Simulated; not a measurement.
Method: DFT PBE, scalar-relativistic, plane waves, PAW. All cells share a 420 eV cutoff and Γ-centred k meshes spaced at most about 0.3 Å⁻¹ (about 0.25 or finer for metals, 2π included). No spin polarisation.

Each guess is relaxed in cell and atoms at zero pressure, on a coarse mesh first where it starts far from rest and then on a converged one. The steps can't lower the symmetry of the start, but it can rise. Energies are static (0 K, no zero-point motion).

This guess for Ca₃GeN isn't its lowest structure:

```
Ca Ge N
1.0
     4.60517    0.00000    0.00000
    -2.30259    3.98820    0.00000
     0.00000    0.00000    6.17682
Ca Ge N
3 1 1
Direct
  0.00000 0.00000 0.51730
  0.66667 0.33333 0.25279
  0.00000 0.00000 0.05378
  0.33333 0.66667 0.75585
  0.66667 0.33333 0.71645
```

Problem. Where does the relaxation end?

Solution. P3m1 at 22.7 Å³/atom → P-6m2 at 27.1 Å³/atom. Conventional cell: a = 3.844 Å, c = 10.589 Å. Around Ca on a site of symmetry 3m lie 3 Ge at 2.97 Å, 3 N at 2.97 Å and 10 Ca at 3.84–4.00 Å; around Ca on a site of symmetry -6m2 lie 12 Ca at 3.84–4.00 Å; Ge has 3 N at 2.22 Å and 6 Ca at 2.97 Å; N is surrounded by 3 Ge at 2.22 Å and 6 Ca at 2.97 Å.

```xyz
5
Lattice="3.8442 0.0000 0.0000 -1.9221 3.3291 0.0000 0.0000 0.0000 10.5892" Properties=species:S:1:pos:R:3 pbc="T T T"
Ca    1.9221    1.1097    3.3282
Ca    0.0000    2.2194    0.0000
Ca    1.9221    1.1097    7.2610
Ge    0.0000    0.0000    5.2946
N     0.0000    2.2194    5.2946
```

Problem. Compare it with the lowest Ca₃GeN structure at this level.

Solution. It lies 0.74 eV/atom above the lowest of the 5 forms computed, a structure that the Crystallography Open Database (COD) lists, of the antiperovskite type. Space group Pm-3m (No. 221), cubic, a = 4.817 Å. Ca is surrounded by 2 N at 2.41 Å, 4 Ge at 3.41 Å and 8 Ca at 3.41 Å; Ge is surrounded by 12 Ca at 3.41 Å; N has 6 Ca at 2.41 Å. That form has 22.4 Å³/atom and no gap on its mesh, nor has the guess's end. Counting Ge or N atoms around Ca (for each partner element, those within 1.25 times its shortest distance or 1.15 times the sum of covalent radii, where it is the nearest in units of that sum or under 1.3; a plus sign parts groups by distance over the sum of covalent radii; the shortest distance is added where it exceeds 1.18 times the sum of covalent radii; a slash parts the counts of unlike sites), the guess's end has Ca 3+3/6+6 from 5.7 Å and the lowest form has Ca 2+4.

A magnetic state wasn't ruled out in cells without spin, among them Pm-3m, P-6m2.

Some structure types and database cells were kept out of the candidates from the start, so a known form may be missing.
